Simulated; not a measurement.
# AlAs: frozen-core PAW against all-electron methods

```xyz
2
Lattice="-0.0849 2.7879 2.7879 2.7879 -0.0849 2.7879 2.7879 2.7879 -0.0849" Properties=species:S:1:pos:R:3 pbc="T T T"
Al    0.0000    0.0000    0.0000
As    4.1182    4.1182    4.1182
```

Atoms are numbered in the order listed.

The conventional cell has a = 4.063 Å, b = 4.063 Å, c = 9.511 Å, α = 90.00°, β = 90.00°, γ = 120.00°. Around Al (atom 1) lie 4 As at 2.38 to 2.48 Å. As (atom 2) is surrounded by 4 Al at 2.38 to 2.48 Å.

The cell is COD entry 1540257, as deposited and not checked against the literature; nothing was relaxed. The listed cell was then made from it by scaling, straining or moving an atom.

Methods: DFT, PBEsol, PAW with the program's default frozen-core files, scalar-relativistic; DFT, PBEsol, all-electron PAW with datasets made for the crystal, scalar-relativistic; DFT, PBEsol, all-electron LAPW, scalar-relativistic.

For PAW: a Γ-centred 10×10×10 k mesh, Fermi–Dirac smearing of 0.05 eV, cutoff 420 eV, no spin polarisation; the PAW files were made with PBE, and the program remakes their frozen cores for this functional. The crystal-made all-electron datasets (AE datasets) take a cutoff of 180 eV at this cell. LAPW targets a basis error of 0.5 meV/atom. The runs share mesh, smearing and spin set-up. Plane-wave (PAW) pressures include the program's estimate of the Pulay term.

Stress and pressure are positive in compression.

The change that made this cell: equal xy, yz and zx engineering shear strains of -3 %.

| quantity | PAW | AE datasets | LAPW |
| --- | --- | --- | --- |
| pressure (GPa) | 0.82 | 0.80 | 0.80 |
| stress yz (GPa) | 2.47 | 2.47 | 2.47 |
| stress xz (GPa) | 2.47 | 2.47 | 2.47 |
| stress xy (GPa) | 2.47 | 2.47 | 2.47 |
| force on Al1, y (eV/Å) | 0.286 | 0.285 | 0.285 |
| force on As2, x (eV/Å) | -0.286 | -0.285 | -0.285 |
| band gap (eV) | 1.210 | 1.210 | 1.210 |
| field gradient Vzz at Al1 (10²¹ V/m²) | -0.87 | -0.85 | – |
| field gradient Vzz at As2 (10²¹ V/m²) | -3.08 | -3.06 | – |

PAW's pressure differs from the LAPW value by +0.02 GPa.

Timing: 3 timed runs behind this (inputs of 2 atoms) needed 11 to 51 s of wall time each, on one thread of Arm Neoverse V1. Launch command: `dft run input.yaml --threads 1 --pin off --max-ram 3072MiB --backend cpu --events-out ev --progress --plain --runs-dir out`. The hosts were shared, and the program was a development build.
